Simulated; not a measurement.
**AlNi: a phonon run with k mesh 1×1×1**

Method: DFT PBE, scalar-relativistic, plane waves, PAW.

Launched with:
```bash
dft run input.yaml --threads 1 --pin off --max-ram 3072MiB --backend cpu --events-out ev --progress --plain --runs-dir out
```

Input (bare energies are in eV):
```yaml
crystal:
  lattice:
    - [2.0460877279, -2.0460877279, 0.0]
    - [2.0460877279, 2.0460877279, 0.0]
    - [0.0, 0.0, 2.8954166572]
  atoms:
    - { symbol: Al, position: [0.0, 0.0, 0.0] }
    - { symbol: Ni, position: [0.5, 0.5, 0.5] }
basis:
  ecutwfc: 420
kpoints:
  mp_grid: { grid: [1, 1, 1] }
hamiltonian:
  xc: pbe
scf:
  occupations: { method: fermi_dirac, width: 0.15 }
  max_iter: 70
output:
  eigenvalues: true
phonons:
  method: dfpt
```

From the output:
```
--- Phonons (Γ-DFPT): 4 representative perturbations + reference, on 1 of 1 k-point (Σ response iterations 24) ---
  k mesh reduced under 2 symmetry operations, with k and −k counted as one. Each operation leaves every solved perturbation unchanged. A smaller set is not used because it would not reduce the number of displacements ...
  ASR residual: 5.474e-5 → 0.000e0 eV/Å²; symmetrization residual: 1.205e-5 eV/Å²
  ASR residual per site (eV/Å²): 5.47e-5 1.13e-5
  Γ frequencies (cm⁻¹): 0.00 0.00 0.00 83.24 83.24 85.51
  non-analytic LO–TO correction: not included (Born effective charges unavailable; polar crystals: no LO–TO splitting at Γ)
```

It took 3 s on 1 thread of Intel(R) Xeon(R) Processor @ 2.50GHz (Skylake/Cascade Lake), on a shared host, peak memory 0.32 GiB.

Beside the reference run (Cutoff 420 eV, 16×16×14 k-points (Γ-centred), Fermi-Dirac smearing of 0.15 eV. No spin polarisation. Phonons by linear response, acoustic sum rule imposed.), the optical modes at Γ (cm⁻¹, by rank, those that always equal the one before left out, no LO field; i marks imaginary):
```
      setting mode 1  mode 3
reference run     288     289
 k mesh 1×1×1      83      86
```

In a metal, frequencies and elastic constants depend on the k mesh and the smearing, soft modes and shear constants most. Spin polarisation was left out, and a magnetic state may lie lower.